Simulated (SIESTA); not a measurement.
## NiSe (Sederholmite): equation of state with PBE

NiSe (Sederholmite):

```xyz
4
Lattice="3.6613 0.0000 0.0000 -1.8307 3.1708 0.0000 0.0000 0.0000 5.3562" Properties=species:S:1:pos:R:3 pbc="T T T"
Se    1.8307    1.0569    4.0171
Se    0.0000    2.1139    1.3391
Ni    0.0000    0.0000    2.6781
Ni    0.0000    0.0000    0.0000
```

```yaml
Program: SIESTA 5.4.2
Task: equation of state
Functional: PBE
Potentials_or_basis: PseudoDojo 0.4 standard (PBE files)
Basis: DZP (energy shift 0.002 Ry)
Grid_cutoff: 800 Ry
Energy_shift: 0.002 Ry
k_mesh: 8 × 8 × 5
Occupations: fermi-dirac, width 0.05 eV
Spin: collinear spin, ferromagnetic start
Starting_moments: "[0.0, 0.0, 1.0, 1.0] μB"
```

| Property | Result |
| --- | --- |
| Equilibrium volume | 16.20 Å³/atom |
| Bulk modulus at fixed shape and positions | 110 GPa |
| Pressure derivative of the bulk modulus | 6.3 (rough: it moves with the points fitted) |

Energy against volume, from the lowest point:
```tsv
volume (Å³/atom)	energy (meV/atom)
14.613	68.65
14.923	42.26
15.234	23.02
15.545	10.10
15.856	2.87
16.167	0.00
16.478	1.69
```

All runs of the series together: 16 min on 1 thread of Arm Neoverse V2 (shared host).

Caveat: semicore shells carry a single zeta, which can move pressures by several GPa and volumes by a few percent; the cell was scaled at fixed shape and fractional positions, which overstates the stiffness of a crystal with free parameters, most of all of layers and chains; the basis of atomic orbitals isn't converged, which shifts pressures, moduli and gaps.
